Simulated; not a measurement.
## GdGa2: one input, then a changed one

The geometry is COD entry 1522685, unchecked; take it as a test cell. The listed cell was then made from it by scaling, straining or moving an atom.

First run: DFT, PBE, PAW with the program's default frozen-core files, scalar-relativistic.

Command: `dft run input.yaml --threads 1 --pin off --max-ram 6144MiB --backend cpu --events-out ev --progress --plain --runs-dir out` The run took 32 s on 1 thread of AMD EPYC 9R14 (Zen 4), on a shared host.

```yaml
crystal:
  lattice:
    - [4.3327370537, 0.0, 0.0]
    - [-2.1663685268, 3.7522603564, 0.0]
    - [0.0, 0.0, 4.2445022948]
  atoms:
    - { symbol: Gd, position: [0.0, 0.0, 0.0], spin: 7.0 }
    - { symbol: Ga, position: [0.3333333333, 0.6666666667, 0.5] }
    - { symbol: Ga, position: [0.6666666667, 0.3333333333, 0.5] }
magnetization:
  spin_polarized: true
kpoints:
  mp_grid: { grid: [9, 9, 8] }
scf:
  occupations: { method: fermi_dirac, width: 0.05 }
hamiltonian:
  xc: pbe
  pseudopotentials: { kind: paw }
output:
  forces: true
  stress: true
  efg: { contact_densities: true }
relax:
  f_tol: 0.005
  max_steps: 80
  cell: {}
```

Result: converged; relaxed volume 21.679 Å³/atom; moment 7.13 μB; 34 SCF iterations in all.

Where the f shell is localised, expect the real compound to differ from this run without U.

No spin–orbit coupling, which matters for the heavy atoms here.

A second run of a changed input logged this at its end:

```
  P = ⅓ Tr σ = -4267.0278 GPa (-42670.278 kbar)
--- PAW observables at the nuclei: V_zz in 10²¹ V/m², potentials from the cell's mean, atoms counted from 1 ---
  atom   1  Gd V_zz =  +493.200955   η = 0.0000   by run symmetry: allowed
            electrostatic potential = -11650.376799 V   contact ρ = none   contact ρ_s (e/Å³): all electrons none: solve_failed, valence +0.000001
  atom   2  Ga V_zz =   +68.507126   η = 0.0000   by run symmetry: allowed
            electrostatic potential = -4012.077982 V   contact ρ = none   contact ρ_s (e/Å³): all electrons none: solve_failed, valence +0.000194
  atom   3  Ga V_zz =   +68.507126   η = 0.0000   by run symmetry: allowed
            electrostatic potential = -4012.077982 V   contact ρ = none   contact ρ_s (e/Å³): all electrons none: solve_failed, valence +0.000194
--- Band table (eV; the first three rows and the last of 120) ---
  k-point 0 ↑: bands = ["-57.3007", "-36.1246", "-36.1246", "-35.1831", "-35.1831", "-22.0779", "-22.0779", "-16.7724", "-8.7304", "-8.5210", "-6.6006", "-5.9387", "-5.9387", "-5.7869", "-3.2674", "-3.2674", "3.1266", "6.0565", "6.0565", "7.9044", "9.0559", "10.7971", "10.7971", "15.5619", "15.5619", "15.6376", "19.3253", "20.3859", "20.3859", "21.1911", "21.1911"]
  k-point 1 ↑: bands = ["-59.1739", "-34.4999", "-34.4999", "-34.2736", "-34.2736", "-21.4841", "-21.4841", "-19.0177", "-8.7764", "-8.7178", "-7.8712", "-7.3020", "-7.3020", "-5.5473", "-5.5473", "-2.4934", "6.0988", "6.0988", "6.8721", "7.8695", "9.8610", "12.2759", "12.2759", "13.4374", "15.6116", "15.6116", "19.0854", "20.0929", "20.0929", "21.5332", "21.5333"]
  k-point 2 ↑: bands = ["-59.5192", "-40.4617", "-40.4617", "-36.8577", "-36.8577", "-27.0606", "-26.5849", "-26.5849", "-19.4619", "-14.1828", "-9.2870", "-8.6181", "-7.9804", "-7.9804", "-6.8456", "-6.8456", "-4.0867", "3.0534", "3.0534", "5.5798", "5.5798", "7.1640", "9.1156", "9.6893", "11.9962", "11.9962", "16.0625", "16.0625", "19.5736", "20.1068", "20.1073"]
  k-point 59 ↓: bands = ["-60.6117", "-38.3514", "-38.0260", "-38.0260", "-37.3921", "-26.2488", "-26.2488", "-17.5283", "-14.6516", "-11.7992", "-11.7992", "-11.4955", "-9.8708", "-9.3748", "-9.3748", "-7.2879", "-3.4288", "-3.4288", "0.5139", "8.8049", "8.8049", "10.9244", "10.9244", "14.4363", "14.4363", "15.5349", "15.5349", "15.8696", "16.4962", "16.4962", "19.9928"]
End of that report.
this run last wrote the structure of step 13 to <dir>
Error: refused after 10 iterations: one_centre_occupation = 2.07e0 (threshold 2.00e0); read on the Ga atom at site 2 (counted from 0), in its partial waves of l = 0. The loop had accepted its state. The figure is how many electrons the atom's PAW partial-wave expansion lays in one spin orbital inside its sphere. Of a state that the partial waves describe, at an atom whose sphere does not reach far into another's, it is at most what a level can hold: about one, and more with the corrected tetrahedra; the threshold leaves room over one. Most likely the run has filled a ghost state, a level that the dataset's projectors bind and the atom lacks (a dataset that is sound under one functional can have one under another), or spheres, of atoms or of an atom and its images, overlap so deeply that the expansion counts electrons twice. The SCF's residuals do not see that, and the energy, the forces and the levels can be wrong by many eV: no result is given. To try: another dataset for the element (`hamiltonian.pseudopotentials`: `source: dft` if the run read another table, another `kind`, or another file under `paw`); where atoms stand so close that spheres overlap deeply, one of a smaller sphere or a norm-conserving one, and a check of the cell and the positions; where they do not, in a run that starts from atoms and not from what this one saved, a damped mixing, which may end on a state that leaves the ghost empty: `scf.mixing.preconditioner: none` with `scf.mixing.beta` at its default or smaller; at another step of the mixing, smaller or larger, or under a restart policy an SCF can converge to a state of higher free energy: the input reference at `scf.mixing.restart` says how to compare two converged runs, both of this deck on this dataset (the refused run is not one); this check reads filled levels alone, so hold a damped run's empty levels and gap against another dataset's. If no spheres overlap deeply and the dataset is of this program's library, report it, with the deck
```

**Question.** What was wrong with the input?

**Answer.** A cutoff far too low, by this change (others could give a like log):
```diff
@@ -14,4 +14,5 @@
 scf:
   occupations: { method: fermi_dirac, width: 0.05 }
+  max_iter: 50
 hamiltonian:
   xc: pbe
@@ -25,3 +26,5 @@
   max_steps: 80
   cell: {}
+basis:
+  ecutwfc: "80 eV"
```
